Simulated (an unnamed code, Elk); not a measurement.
## MgSe: the valence top measured from core levels

```
CELL_PARAMETERS angstrom
4.22147 0.00000 0.00000
-2.11073 3.65590 0.00000
0.00000 0.00000 6.81672
ATOMIC_POSITIONS crystal
Mg 0.66667 0.33333 0.49831
Mg 0.33333 0.66667 0.99831
Se 0.66667 0.33333 0.87669
Se 0.33333 0.66667 0.37669
```

Atoms are numbered in the order listed.

The conventional cell has a = 4.221 Å, b = 4.221 Å, c = 6.817 Å, α = 90.00°, β = 90.00°, γ = 120.00°. Around Mg (atom 1) lie 4 Se at 2.57 to 2.58 Å. Around Se (atom 3) lie 4 Mg at 2.57 to 2.58 Å.

Structure from Materials Project entry mp-1018040 (possibly hypothetical), not relaxed further.

Theory: DFT, PBE, all-electron APW+lo, Dirac cores, scalar-relativistic bands in Elk 11.2.3 with local patches.

The runs use a Γ-centred 8×8×4 k mesh, Fermi–Dirac smearing of 0.0272 eV, R·Kmax = 8 on the mean sphere radius, lmax = 10, no spin polarisation; local orbitals for empty d or f shells were added to the species files; the unnamed code's LAPW agrees with Elk's plain run of this crystal within 0.15 eV in the gap (where the two part, Elk's levels and gaps are left out).

The cell is scaled evenly. Fractional coordinates are held (clamped ions).

Sphere radii are held at Mg 2.14, Se 2.33 bohr; cores are solved by the Dirac equation on point nuclei.

Only quantities that a quadratic follows smoothly over the whole series are listed; rougher ones are left out.

| ln(V/Vcell) | Mg 1s below the valence top (eV) |
| --- | --- |
| -0.0619 | 1253.938 |
| -0.0408 | 1254.001 |
| -0.0202 | 1254.064 |
| -0.0101 | 1254.095 |
| 0.0000 | 1254.126 |
| 0.0100 | 1254.157 |
| 0.0392 | 1254.250 |
| 0.0583 | 1254.312 |

Fit the series: how does the valence top move against each core level?

Least-squares fits y = p0 + p1 x + p2 x² to the rows give Mg 1s below the valence top (eV): p1 = 3.11, p2 = 1.2. Were the core levels fixed on an absolute scale, p1 would be the deformation potential of the valence top; they shift too, and differently on each atom.

One run, at ln(V/Vcell) = 0.0198, is withheld. Predict its row.

The fits give 1254.188; the run gave 1254.188.

Wall-clock times with 4 atoms in the input: unnamed code, 73 s, on one thread of various Arm Neoverse and Intel Xeon processors. Each time covers all that its run computed. The hosts were shared, and the unnamed code was a development build.
